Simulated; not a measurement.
## AlAs: course of a relaxation

The calculation used an electronic-structure code, DFT PBE, scalar-relativistic, plane waves, PAW. Run with 420 eV cutoff, 12×12×4 k-mesh, Gaussian smearing of 0.02 eV, no spin polarisation.

What was changed: biaxial strain in the a-b plane, c and atoms relaxed: +2.0 %.

Command:

```bash
dft run input.yaml --threads 1 --pin off --max-ram 2560MiB --backend cpu --events-out ev --progress --plain --runs-dir out
```

Input:

```yaml
crystal:
  lattice:
    - [4.1224869377, 0.0, 0.0]
    - [-2.0612434688, 3.5701784148, 0.0]
    - [0.0, 0.0, 6.5614774535]
  atoms:
    - { symbol: Al, position: [0.3333333333, 0.6666666667, -0.0003023064] }
    - { symbol: Al, position: [0.6666666667, 0.3333333333, 0.4996976936] }
    - { symbol: As, position: [0.3333333333, 0.6666666667, 0.3763023064] }
    - { symbol: As, position: [0.6666666667, 0.3333333333, 0.8763023064] }
basis:
  ecutwfc: 420
kpoints:
  mp_grid: { grid: [12, 12, 4] }
hamiltonian:
  xc: pbe
scf:
  occupations: { method: gaussian, width: 0.02 }
output:
  forces: true
  stress: true
  eigenvalues: true
relax:
  adjacent_minimum: "off"
  f_tol: 0.008
  max_steps: 40
  cell: { stress_tol: 0.015, fix: [a, b, gamma] }
```

F is the free energy. Steps run on the plane waves of an earlier cell, but the last one, and at times one on the way, on a freshly chosen basis, so a repeated geometry can differ a little in energy. The held parts of the cell keep their stress, so P needn't end at zero.

Steps:

```
step F − F(1) (eV) largest force component (eV/Å) V (Å³/atom) P (GPa)
   1         0.0000                           0.138       24.143    -1.66
   2        -0.0026                           0.029       24.212    -1.86
   3        -0.0027                           0.001       24.232    -1.92
   4        -0.0028                           0.001       24.232    -1.92
```

Relaxed structure:

```
CELL_PARAMETERS angstrom
4.12249 0.00000 0.00000
-2.06124 3.57018 0.00000
0.00000 0.00000 6.58580
ATOMIC_POSITIONS crystal
Al 0.33333 0.66667 0.99875
Al 0.66667 0.33333 0.49875
As 0.33333 0.66667 0.37725
As 0.66667 0.33333 0.87725
```

It takes space group P6_3mc (No. 186, hexagonal). Conventional cell: a = 4.122 Å, b = 4.122 Å, c = 6.586 Å, α = 90.00°, β = 90.00°, γ = 120.00°. Al (site symmetry 3m) has 4 As at 2.49 to 2.51 Å as nearest neighbours. Around As (site symmetry 3m) lie 4 Al at 2.49 to 2.51 Å.

The run converged. Time: 33 s on 1 thread of Intel(R) Xeon(R) Processor @ 2.70GHz, on a shared host, peak memory 0.42 GiB.